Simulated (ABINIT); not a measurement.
The system is CsI.

```
CELL_PARAMETERS angstrom
4.56670 0.00000 0.00000
0.00000 4.56670 0.00000
0.00000 0.00000 4.56670
ATOMIC_POSITIONS crystal
Cs 0.00000 0.00000 0.00000
I 0.50000 0.50000 0.50000
```

Base run:

```yaml
Program: ABINIT 10.8.3 (patched build)
Functional: PBEsol
Potentials_or_basis: JTH PAW PBE v2.0
Cutoff: 544 eV
k_mesh: 5 × 5 × 5
Occupations: fermi-dirac, width 0.05 eV
Spin: no spin polarisation
```

Its results: band gap on the k mesh 3.75 eV, indirect (least direct gap 3.79 eV); pressure -0.5 GPa.

After a change of settings the same cell gave: band gap on the k mesh 3.92 eV, indirect (least direct gap 3.96 eV); pressure 0.7 GPa. Which change was it?
A. functional from PBEsol to r2SCAN; cutoff from 544 eV to 653 eV; fine-grid cutoff from 1088.46 eV to 1251.72 eV
B. functional from PBEsol to SOGGA; k mesh from 5 × 5 × 5 to 6 × 6 × 6
C. functional from PBEsol to PBE
D. k mesh from 5 × 5 × 5 to 6 × 6 × 6

C.

PBE binds less tightly than PBEsol, so the same cell stands under more pressure.

Caveats: spin-orbit coupling is left out, which moves the levels of the heavy elements; an odd mesh through Γ misses points on the zone boundary, where band edges often lie; the PAW data sets were made with another functional, which shifts forces and pressure a little (some runs).

Time and hardware: 7 timed runs behind this (inputs of 2 atoms) took 7.1 to 32 s of wall time each (median 25 s), on one thread of Intel Xeon 6975P-C (Granite Rapids). For example: PBE single point, 7.1 s; PBEsol single point, 9.2 s; PBEsol band structure, 24 s; SOGGA band structure, 27 s; r2SCAN single point, 32 s. The times give a sense of scale, and aren't a controlled comparison. The hosts were shared, so the times are rough.
